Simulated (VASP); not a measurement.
**Ca4H7O8 (a cell with a defect): single point with PBE+D3(BJ)**

Crystal: Ca4H7O8 (a cell with a defect).

```
Ca H O
1.0
    -1.81042    3.13575    4.91971
     3.62085    0.00000    4.91971
     3.62085    6.27150    0.00000
Ca H O
4 7 8
Direct
  0.99257 0.98080 0.00057
  0.00802 0.00314 0.49222
  0.49134 0.49477 0.24962
  0.51891 0.50609 0.74297
  0.28792 0.37609 0.06333
  0.36901 0.04449 0.71333
  0.19550 0.41480 0.57021
  0.82714 0.60288 0.37398
  0.57051 0.05782 0.26581
  0.92857 0.52991 0.90964
  0.68291 0.87279 0.85952
  0.32476 0.91537 0.20587
  0.20609 0.54820 0.07251
  0.27855 0.95079 0.70186
  0.22278 0.55519 0.57369
  0.76383 0.47309 0.43365
  0.71022 0.06131 0.30446
  0.78592 0.48208 0.94458
  0.69666 0.04572 0.81603
```

```json
{
 "Program": "VASP 6.6.1",
 "Task": "single point",
 "Functional": "PBE",
 "Dispersion": "D3(BJ)",
 "Potentials or basis": "VASP PAW PBE potentials, release 64 (Ca_sv, H, O)",
 "Cutoff": "520 eV",
 "k mesh": "2 × 2 × 2",
 "Occupations": "fermi-dirac, width 0.05 eV",
 "Spin": "no spin polarisation",
 "Dipole correction": "no",
 "Further INCAR settings": "LREAL = Auto; ALGO = Fast; EDIFF = 1e-06; NBANDS = 62"
}
```

```yaml
Pressure: -2.8 GPa
Largest_force: 2.259 eV/Å
Band_gap_on_the_k_mesh: none (metal or under the smearing width)
Dispersion_energy_per_atom: -0.115 eV
```

Forces on the atoms (eV/Å):
```
Ca   0.158  0.416  0.364
Ca   0.039 -0.142  0.117
Ca   0.250  0.499  1.108
Ca   0.076 -0.108  0.343
H   -1.333  0.328 -1.794
H   -0.493 -0.386 -0.725
H    0.003 -0.055 -1.092
H   -0.127  0.015 -0.118
H   -0.324  0.536 -0.664
H   -0.010  0.027 -0.676
H    1.200 -0.468  1.812
O    0.827 -0.551 -0.035
O    0.985 -0.640  1.298
O    0.459  0.161  0.649
O    0.353 -0.102  0.804
O   -0.336  0.569 -0.152
O   -0.280 -0.227  0.125
O   -0.399 -0.256 -0.039
O   -1.050  0.382 -1.326
```

Stress tensor (GPa, compression positive):
```
-1.98  0.57 -0.72
 0.57 -2.77 -0.82
-0.72 -0.82 -3.65
```

Levels at points of the mesh, in eV from the Fermi level:
| k point | band 44 | band 45 | band 46 | band 47 | band 48 | band 49 | band 50 | band 51 | band 52 | band 53 |
| --- | --- | --- | --- | --- | --- | --- | --- | --- | --- | --- |
| (0.00, 0.00, 0.00) | -0.47 | -0.30 | -0.12 | -0.05 | 0.03 | 4.10 | 6.35 | 6.52 | 6.61 | 6.65 |
| (0.50, 0.00, 0.00) | -0.58 | -0.50 | -0.26 | -0.12 | -0.07 | 5.66 | 5.81 | 6.06 | 6.29 | 6.39 |
| (0.00, 0.50, 0.00) | -0.41 | -0.29 | -0.19 | -0.09 | 0.00 | 5.45 | 5.69 | 5.95 | 6.35 | 6.54 |
| (0.50, 0.50, 0.00) | -0.57 | -0.46 | -0.28 | -0.14 | -0.04 | 5.71 | 5.90 | 6.32 | 6.51 | 6.74 |
| (0.00, 0.00, 0.50) | -0.54 | -0.47 | -0.28 | -0.11 | -0.08 | 5.14 | 5.37 | 6.54 | 6.68 | 6.84 |
| (0.50, 0.00, 0.50) | -0.48 | -0.34 | -0.18 | -0.11 | 0.00 | 5.85 | 5.96 | 6.33 | 6.43 | 6.56 |
| (0.00, 0.50, 0.50) | -0.60 | -0.50 | -0.28 | -0.14 | -0.10 | 5.87 | 5.98 | 6.14 | 6.36 | 6.56 |
| (0.50, 0.50, 0.50) | -0.44 | -0.33 | -0.24 | -0.07 | -0.02 | 5.82 | 5.88 | 6.38 | 6.50 | 6.61 |

It took 3.4 min on 1 thread of Intel(R) Xeon(R) 6975P-C (Granite Rapids), with other jobs on the host, peak memory 0.4 GiB.

Caveat: the k mesh is coarse (spacing up to 0.59 Å⁻¹), so the values aren't converged; an odd number of electrons without spin polarisation forces a metal; a magnetic or distorted state may lie lower.
